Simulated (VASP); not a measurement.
Runs of VASP 6.6.1 on SrFeO3. Symmetry: Pm-3m, No. 221, cubic system. The conventional cell has a = 3.829 Å, b = 3.829 Å, c = 3.829 Å, α = 90.00°, β = 90.00°, γ = 90.00°. Sr (site symmetry m-3m) has 12 O at 2.71 Å as nearest neighbours. Fe (site symmetry m-3m) has 6 O at 1.91 Å as nearest neighbours. O (site symmetry 4/mmm) is surrounded by 2 Fe at 1.91 Å. The cell is a database's computed one.

```tsv
level	potentials or basis	pressure (GPa)	moment (μB)
PBEsol	VASP PAW PBE potentials, release 64 (Sr_sv, Fe, O)	-5.9	3.10
RPBE	VASP PAW PBE potentials, release 64 (Sr_sv, Fe, O)	(a)	3.10
LDA	VASP PAW LDA potentials, release 64 (Sr_sv, Fe, O)	-12.0	3.09
BLYP	VASP PAW PBE potentials, release 64 (Sr_sv, Fe, O)	7.2	3.09
PW91	VASP PAW PBE potentials, release 64 (Sr_sv, Fe, O)	(b)	3.09
```

Alike in all rows: task band structure; spin collinear, ferromagnetic start; cell as given; k mesh 5 × 5 × 5; cutoff (eV) 520; smearing fermi-dirac 0.05 eV.

**Question.** Fill in the values left out.

**Answer.** (a) 6.4; (b) 0.8.

Caveats: a cell with one magnetic atom can't hold antiferromagnetic order, which such compounds often take; the PAW data sets were made with another functional, which shifts forces and pressure a little (some runs).

Wall times with 5 atoms in the input: PBEsol band structure, 1.9 min; LDA band structure, 2 min; RPBE band structure, 2.8 min; BLYP band structure, 3.7 min; PW91 band structure, 3.9 min. They ran on one MPI rank of Intel Xeon Platinum 8559C (Emerald Rapids). The times give a sense of scale, and aren't a controlled comparison. The hosts were shared, so the times are rough.
